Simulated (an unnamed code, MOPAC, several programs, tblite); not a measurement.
What each method gives for LaAs (Fm-3m)

LaAs (started from an entry of an open crystallographic database), relaxed with r2SCAN in the unnamed code, was computed with several methods. Space group Fm-3m (No. 225), cubic; conventional cell a = 6.204 Å, 29.85 Å³ an atom. La is surrounded by 6 As at 3.10 Å; As is surrounded by 6 La at 3.10 Å. Spin-unpolarised throughout; all numbers are computed.

```
CELL_PARAMETERS angstrom
0.00000 3.10203 3.10203
3.10203 0.00000 3.10203
3.10203 3.10203 0.00000
ATOMIC_POSITIONS crystal
La 0.50000 0.50000 0.50000
As 0.00000 0.00000 0.00000
```

Gaps and times are for a single point on this cell; volume and bulk modulus come from each method's own relaxation or energy curve at fixed shape. Times are rough, from shared hosts (Intel Xeon Platinum 8488C), and each method has its own mesh and cell size. PM7 (MOPAC) and PM6 (MOPAC): levels, charges or heat of formation failed a check of plausibility, so no values are given. PM6 (MOPAC), PM7 (MOPAC), GFN1-xTB (tblite), GFN2-xTB (tblite) treat a cluster of cells at its zone centre, which samples few k points: where these miss a band edge, the gap comes out too large for that reason alone. Gaps from k meshes are read at a limited set of points (mesh, symmetry points, PBE's band edges), so each method's own least gap may be somewhat smaller. xTB and the PM methods were fitted mostly to molecules, and can miss a solid's gap by electronvolts. d marks a direct gap, i an indirect one (no mark: not told apart), a dash a value that wasn't computed or didn't pass its checks.

```json
{"method": "light PBE (260 eV and a coarse mesh)", "kind": "light plane-wave", "gap (eV)": "overlap 0.20", "own volume (Å³/atom)": "–", "bulk modulus (GPa)": "–", "atoms computed": "2", "processor time": "0.69 s"}
{"method": "PBE", "kind": "semilocal", "gap (eV)": "overlap 0.17", "own volume (Å³/atom)": "29.75", "bulk modulus (GPa)": "66", "atoms computed": "2", "processor time": "1.6 s"}
{"method": "r2SCAN", "kind": "semilocal", "gap (eV)": "0.08 i", "own volume (Å³/atom)": "29.85", "bulk modulus (GPa)": "69", "atoms computed": "2", "processor time": "3.8 s"}
{"method": "GFN1-xTB (tblite)", "kind": "tight binding", "gap (eV)": "0", "own volume (Å³/atom)": "–", "bulk modulus (GPa)": "–", "atoms computed": "64", "processor time": "–"}
{"method": "PM7 (MOPAC)", "kind": "semi-empirical", "gap (eV)": "–", "own volume (Å³/atom)": "–", "bulk modulus (GPa)": "–", "atoms computed": "64", "processor time": "–"}
{"method": "GFN2-xTB (tblite)", "kind": "tight binding", "gap (eV)": "0.04", "own volume (Å³/atom)": "–", "bulk modulus (GPa)": "–", "atoms computed": "64", "processor time": "–"}
{"method": "PM6 (MOPAC)", "kind": "semi-empirical", "gap (eV)": "–", "own volume (Å³/atom)": "–", "bulk modulus (GPa)": "–", "atoms computed": "64", "processor time": "–"}
```

Runs without a result: PBE/single zeta (GPAW) (single point).

With PBE the bands overlap or touch, or nearly. Semilocal functionals can close a real gap, so this doesn't show a metal; small gaps of other methods may in turn close between the points read or with spin-orbit coupling, and the solid may be a semimetal.

Spin-orbit coupling is left out.
